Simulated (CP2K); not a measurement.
Here is a CP2K 2026.2 calculation.

The input cr_scf.inp:

```
&GLOBAL
  PROJECT cr_scf
  RUN_TYPE ENERGY_FORCE
  PRINT_LEVEL LOW
&END GLOBAL
&FORCE_EVAL
  METHOD QS
  STRESS_TENSOR ANALYTICAL
  &DFT
    BASIS_SET_FILE_NAME BASIS_MOLOPT
    POTENTIAL_FILE_NAME GTH_POTENTIALS
    UKS T
    MULTIPLICITY 5
    &MGRID
      CUTOFF 500
      REL_CUTOFF 60
      NGRIDS 5
    &END MGRID
    &QS
      METHOD GPW
      EPS_DEFAULT 1.0E-9
    &END QS
    &KPOINTS
      SCHEME MONKHORST-PACK 10 10 10
      GAMMA_CENTERED T
      SYMMETRY T
      SYMMETRY_BACKEND SPGLIB
    &END KPOINTS
    &SCF
      SCF_GUESS ATOMIC
      EPS_SCF 1.0E-6
      MAX_SCF 150
      ADDED_MOS 11 15
      CHOLESKY OFF
      EPS_EIGVAL 1.0E-7
      &DIAGONALIZATION ON
        ALGORITHM STANDARD
      &END DIAGONALIZATION
      &MIXING ON
        METHOD PULAY_MIXING
        ALPHA 0.4
        BETA 1.5
        NBUFFER 6
      &END MIXING
      &SMEAR ON
        METHOD FERMI_DIRAC
        ELECTRONIC_TEMPERATURE 580.23
        FIXED_MAGNETIC_MOMENT 3.0
      &END SMEAR
    &END SCF
    &XC
      &XC_FUNCTIONAL PBE
      &END XC_FUNCTIONAL
    &END XC
    &PRINT
      &KPOINTS ON
      &END KPOINTS
      &MULLIKEN ON
      &END MULLIKEN
      &MO ON
        ENERGIES T
        OCCUPATION_NUMBERS T
        &EACH
          QS_SCF 0
        &END EACH
        ADD_LAST NUMERIC
      &END MO
    &END PRINT
  &END DFT
  &SUBSYS
    &CELL
      ABC 2.5711422629 2.5711422629 2.5711422629
      ALPHA_BETA_GAMMA 109.4712206333 109.4712206355 109.4712206356
      PERIODIC XYZ
    &END CELL
    &COORD
      SCALED
      Cr  0.0000000000 0.0000000000 0.0000000000
    &END COORD
    &KIND Cr
      BASIS_SET DZVP-MOLOPT-SR-GTH-q14
      POTENTIAL GTH-PBE-q14
      MAGNETIZATION 3.0
    &END KIND
    &PRINT
      &ATOMIC_COORDINATES ON
      &END ATOMIC_COORDINATES
      &CELL ON
      &END CELL
    &END PRINT
  &END SUBSYS
  &PRINT
    &FORCES ON
    &END FORCES
    &STRESS_TENSOR ON
    &END STRESS_TENSOR
  &END PRINT
&END FORCE_EVAL
```

Potentials or basis: GTH_POTENTIALS Cr GTH-PBE-q14; DZVP-MOLOPT-SR-GTH basis.

Launch:

```sh
$ OMP_NUM_THREADS=1 cp2k.psmp -i cr_scf.inp -o cr_scf.out
```

**Question.** What does it give for the pressure?

**Answer.** 54.7 GPa.

Caveat: the pressure on the cell as given is tens of GPa; the basis of atomic orbitals isn't converged, which shifts pressures, moduli and gaps.

Cost: the PBE single point behind this took 68 s (wall time) on one thread of Arm Neoverse V1. The host was shared with other jobs, which can slow a run.
